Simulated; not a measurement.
## LuAs: relaxation of cell and atoms with revPBE+D4

LuAs:

```
CELL_PARAMETERS angstrom
0.00000 2.83819 2.83819
2.83819 0.00000 2.83819
2.83819 2.83819 0.00000
ATOMIC_POSITIONS crystal
Lu 0.50000 0.50000 0.50000
As 0.00000 0.00000 0.00000
```

The cell is a database's computed one.

```json
{
 "Program": "unnamed code",
 "Task": "relaxation of cell and atoms",
 "Functional": "revPBE",
 "Dispersion": "D4",
 "Potentials or basis": "built-in PAW",
 "Cutoff": "420 eV (not typed: the program's choice for these potentials)",
 "k mesh": "8 × 8 × 8",
 "Occupations": "fermi-dirac, width 0.05 eV",
 "Spin": "no spin polarisation"
}
```

- Relaxed volume: 22.51 Å³/atom
- Relaxed cell: a = 3.993 Å, b = 3.993 Å, c = 3.993 Å, α = 60.00°, β = 60.00°, γ = 60.00°
- Space group after relaxing (to 0.05 Å): Fm-3m (No. 225)
- Energy gained by relaxing: 1.5 meV/atom
- Ionic steps: 3
- Pressure after relaxing: 0.0 GPa
- Band gap on the k mesh: none (metal or under the smearing width)

Step by step:
```tsv
step	energy change (eV)	largest force (eV/Å)	volume (Å³)
1	0.0000	0.0000	45.73
2	-0.0032	0.0000	45.02
3	-0.0030	0.0000	45.02
```

Final structure:
```xyz
2
Lattice="0.0000 2.8235 2.8235 2.8235 0.0000 2.8235 2.8235 2.8235 0.0000" Properties=species:S:1:pos:R:3 pbc="T T T"
Lu    2.8235    2.8235    2.8235
As    0.0000    0.0000    0.0000
```

Levels at points of the mesh, in eV from the Fermi level:
```csv
k point,band 17,band 18,band 19,band 20,band 21,band 22,band 23,band 24
"(0.00, 0.00, 0.00)",-4.68,0.72,0.72,0.72,1.64,1.64,1.64,2.53
"(0.00, 0.00, -0.50)",-4.68,-4.67,-2.06,-2.06,3.88,4.37,4.37,4.43
"(0.00, -0.50, -0.50)",-4.70,-3.26,-0.79,-0.79,-0.44,3.10,3.73,5.30
```

It took 5.6 s on 2 threads of Arm Neoverse V1, on a shared host, peak memory 0.36 GiB.

Caveat: the plane-wave basis is chosen anew once the cell has moved, so the energies of steps on either side of that aren't comparable; pairwise dispersion overbinds metals, which lowers pressure and volume; the PAW data sets come from PBE, with cores solved anew for the run's functional, which leaves a small shift of forces and pressure. The run has no spin-orbit coupling, so splittings on Lu are missing.
